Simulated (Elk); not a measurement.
# TiPd: equation of state with PBEsol

TiPd:

```
Pd Ti
1.0
     3.18000    0.00000    0.00000
     0.00000    3.18000    0.00000
     0.00000    0.00000    3.18000
Pd Ti
1 1
Direct
  0.00000 0.00000 0.00000
  0.50000 0.50000 0.50000
```

- Program: Elk 11.2.3 (patched build)
- Task: equation of state
- Functional: PBEsol
- Potentials or basis: APW+lo converged
- rgkmax: 10
- k mesh: 8 × 8 × 8
- Occupations: fermi-dirac, width 0.05 eV
- Spin: no spin polarisation

```yaml
Equilibrium_volume: 15.38 Å³/atom
Bulk_modulus: 170 GPa
Pressure_derivative_of_the_bulk_modulus: 4.6
```

Energy against volume, from the lowest point:
| volume (Å³/atom) | energy (meV/atom) |
| --- | --- |
| 15.114 | 2.36 |
| 15.436 | 0.00 |
| 15.757 | 4.64 |
| 16.079 | 15.53 |
| 16.400 | 31.95 |
| 16.722 | 53.37 |
| 17.043 | 79.12 |

All runs of the series together: 4 min on 2 threads of Arm Neoverse V2, on a shared host.
